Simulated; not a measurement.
Input of a run:

Contents of input.yaml:

```yaml
crystal:
  lattice:
    - [2.992518, -3.466929, 0.0]
    - [2.992518, 3.466929, 0.0]
    - [0.0, 0.0, 5.798157]
  atoms:
    - { symbol: Hg, position: [0.649888, 0.352211, 0.249623] }
    - { symbol: Hg, position: [0.340301, 0.657659, 0.754835] }
    - { symbol: Te, position: [0.217192, 0.786952, 0.256025] }
    - { symbol: Te, position: [0.792227, 0.226568, 0.752987] }
hamiltonian:
  xc: pbe
  pseudopotentials: { kind: paw }
kpoints:
  mp_grid: { grid: [6, 6, 5] }
scf:
  occupations: { method: fermi_dirac, width: 0.05 }
output:
  forces: true
  stress: true
  eigenvalues: true
  write_density: true
  write_potential: true
  elf: true
  volumetric_format: npy
```

Potentials or basis: built-in PAW.

Launch:

```sh
$ dft run input.yaml --threads 2 --pin off --max-ram 5120MiB --backend cpu --events-out ev --progress --plain --runs-dir out
```

Task: Estimate the band gap on the k mesh.

Result: None (metal or under the smearing width).

Task: Predict the pressure.

Result: -0.1 GPa.

Task: Predict the largest force.

Result: 0.232 eV/Å.

Stress tensor (GPa, compression positive):
```
-0.23 -0.06  0.00
-0.06  0.14 -0.04
 0.00 -0.04 -0.26
```

Spin-orbit coupling is left out, which matters for the levels of Hg, Te.

Time and hardware: the PBE single point behind this (4 atoms in its input) needed 22 s of wall time on 2 threads of Arm Neoverse V2, with a peak memory of 0.59 GiB. The host was shared, and the program was a development build.
